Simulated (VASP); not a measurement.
# SiB6: single point with PBE

SiB6:

```xyz
7
Lattice="4.1300 0.0000 0.0000 0.0000 4.1300 0.0000 0.0000 0.0000 4.1300" Properties=species:S:1:pos:R:3 pbc="T T T"
Si    0.0000    0.0000    0.0000
B     2.0650    2.0650    3.2627
B     2.0650    2.0650    0.8673
B     2.0650    3.2627    2.0650
B     3.2627    2.0650    2.0650
B     2.0650    0.8673    2.0650
B     0.8673    2.0650    2.0650
```

```
Program                : VASP 6.6.1
Task                   : single point
Functional             : PBE
Potentials or basis    : VASP PAW PBE potentials, release 64 (Si, B)
Cutoff                 : 520 eV
k mesh                 : 7 × 7 × 7
Occupations            : fermi-dirac, width 0.05 eV
Spin                   : no spin polarisation
Further INCAR settings : ALGO = Normal; EDIFF = 1e-07; NBANDS = 20
```

The pressure is 4.1 GPa and the largest force is 2.708 eV/Å. The band gap on the k mesh is 0.50 eV, indirect (least direct gap 1.51 eV).

Forces on the atoms (eV/Å):
```
Si   0.000  0.000  0.000
B    0.000  0.000  2.708
B    0.000  0.000 -2.708
B    0.000  2.708  0.000
B    2.708  0.000  0.000
B    0.000 -2.708  0.000
B   -2.708  0.000  0.000
```

Levels at points of the mesh, in eV from the valence-band top:
| k point | band 9 | band 10 | band 11 | band 12 | band 13 | band 14 |
| --- | --- | --- | --- | --- | --- | --- |
| (0.00, 0.00, 0.00) | -0.18 | -0.18 | -0.18 | 1.50 | 1.50 | 1.50 |

Wall time 14 s on 1 thread of Intel(R) Xeon(R) 6975P-C (Granite Rapids), on a shared host, peak memory 0.16 GiB.

Caveat: an odd mesh through Γ misses points on the zone boundary, where band edges often lie; forces of over 1 eV/Å show positions far from the minimum, so gaps and moduli don't describe the material at rest.
